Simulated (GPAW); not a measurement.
The system is PbSe (Clausthalite).

```xyz
2
Lattice="0.0000 3.0606 3.0606 3.0606 0.0000 3.0606 3.0606 3.0606 0.0000" Properties=species:S:1:pos:R:3 pbc="T T T"
Pb    0.0000    0.0000    0.0000
Se    3.0606    3.0606    3.0606
```

```yaml
Program: GPAW 26.7.0
Task: relaxation of cell and atoms
Functional: PBE
Potentials_or_basis: GPAW PAW data sets (gpaw-data 1.2.1)
Cutoff: 600 eV
Basis: pw
k_mesh: 8 × 8 × 8
Occupations: fermi-dirac, width 0.05 eV
Spin: no spin polarisation
```

At the start: pressure 2.2 GPa; volume 28.67 Å³/atom.

How do energy, volume and symmetry change on relaxing?

Over 3 steps the energy falls by 8.5 meV/atom and the volume is 29.88 Å³/atom (+4.2 %); space group Fm-3m (No. 225, to 0.05 Å).

Step by step:
```csv
step,energy change (eV),largest force (eV/Å),pressure (GPa),volume (Å³)
1,0.0000,0.0000,2.21,57.34
2,-0.0061,0.0000,1.74,57.83
3,-0.0170,0.0000,0.07,59.77
```

Final structure:
```
Pb Se
1.0
     0.00000    3.10325    3.10325
     3.10325    0.00000    3.10325
     3.10325    3.10325    0.00000
Pb Se
1 1
Direct
  0.00000 0.00000 0.00000
  0.50000 0.50000 0.50000
```

The cell as given is a measured one (28.67 Å³/atom); PBE puts the equilibrium volume +4.2 % from it, thermal expansion not counted.

Caveat: the real-space grid changes only in steps as the cell moves.

Time and hardware: the PBE cell relaxation behind this (2 atoms in its input) needed 53 s (wall time) on one thread of Arm Neoverse V1. The host was shared with other jobs.
